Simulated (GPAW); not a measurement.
GaP:

```
Ga P
1.0
     3.84172    0.00000    0.00000
    -1.92086    3.32703    0.00000
     0.00000    0.00000    6.33293
Ga P
2 2
Direct
  0.33333 0.66667 0.00005
  0.66667 0.33333 0.50005
  0.33333 0.66667 0.37395
  0.66667 0.33333 0.87395
```

Measurements of this composition are mostly on another form, of space group No. 216.

Program: GPAW 26.7.0. Alike in all runs: cell as given; smearing fermi-dirac 0.05 eV.

**Question.** Order these runs on this cell by their pressure, lowest first.
A. level BLYP; potentials or basis PAW data sets generated in the run's folder for this functional, pw; spin SOC, no magnetisation; k mesh 6 × 6 × 3; cutoff (eV) 600; maxiter 150; eigensolver davidson; band path GMKGALHA,LM,KH; band points 80
B. level LDA; potentials or basis the program's PAW data sets (release 1.2.1) made for this functional, pw; spin off; k mesh 7 × 7 × 4; cutoff (eV) 450; maxiter 120; convergence default
C. level PBEsol; potentials or basis PAW data sets generated in the run's folder for this functional, pw; spin off; k mesh 7 × 7 × 4; cutoff (eV) 450; maxiter 120; convergence default

**Answer.** B (-0.8 GPa), C (1.5 GPa), A (8.1 GPa).

Caveats: the cutoff is short for stress and forces, so pressures can be off by a GPa or more (some runs); an odd mesh through Γ misses points on the zone boundary, where band edges often lie (some runs); spin-orbit coupling was added after a scalar SCF, so levels and gaps hold it while energy, forces, pressure and moments don't (some runs); this program's spin-orbit splittings come out too wide for heavy elements (some runs).

Wall times with 4 atoms in the input: LDA single point, 13 s on one thread of Arm Neoverse V1; PBEsol single point, 15 s on one thread of Arm Neoverse V1; BLYP band structure, 25 s on one thread of AMD EPYC 9R45 (Zen 5). The times give a sense of scale, and aren't a controlled comparison. The hosts were shared, so the times are rough.
